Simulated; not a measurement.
**TiAu (Pm-3m), a sublattice moved along a line**

Theory: DFT r2SCAN, scalar-relativistic, plane waves, PAW. Cutoff 500 eV, Γ-centred 14×14×14 k-points, Gaussian smearing of 0.15 eV. Spin–orbit coupling is left out, which can shift energies with elements as heavy as these. No spin polarisation. Energies are free energies at this smearing, counted from the undisturbed cell; pressure is positive in compression.

The starting cell (as given, not relaxed at this level; it stands at -1.6 GPa, and it needn't be the usual structure):

```
Ti Au
1.0
     3.25400    0.00000    0.00000
     0.00000    3.25400    0.00000
     0.00000    0.00000    3.25400
Ti Au
1 1
Direct
  0.50000 0.50000 0.50000
  0.00000 0.00000 0.00000
```

Every Au atom is moved by x along the Cartesian unit vector (0.707, 0.707, 0.000); the cell and all other atoms stay fixed. The cell is metallic on the mesh throughout.

```csv
x (Å),ΔE (meV/cell),force along x on the moved atoms (eV/Å),pressure (GPa)
-0.5000,424.8,2.22,9.4
-0.2500,87.7,?,?
0.0000,0.0,0.00,-1.6
0.0625,5.2,-0.17,-1.5
0.1250,21.0,-0.34,-1.0
0.1875,48.2,-0.53,-0.2
0.3125,?,-0.98,?
0.3750,211.6,-1.28,4.4
0.4375,303.5,-1.68,6.6
```

By symmetry 0.5000 repeats -0.5000, -0.3750 repeats 0.3750, 0.2500 repeats -0.2500, -0.1250 repeats 0.1250 in energy, with the opposite slope along the path.

(1) Give the withheld values.

Answers

(1) force along x on the moved atoms (eV/Å) at x (Å) = -0.2500: 0.74; pressure (GPa) at x (Å) = -0.2500: 1.0; ΔE (meV/cell) at x (Å) = 0.3125: 141.3; pressure (GPa) at x (Å) = 0.3125: 2.5.

Cost: 9 of the runs behind this (r2SCAN single point; inputs of 2 atoms) took 11 to 71 s of wall time each (median 51 s), on one thread of Arm Neoverse V2. Launch command: `dft run input.yaml --threads 1 --pin off --max-ram 2560MiB --backend cpu --events-out ev --progress --plain --runs-dir out`. The hosts were shared, and the program was a development build.
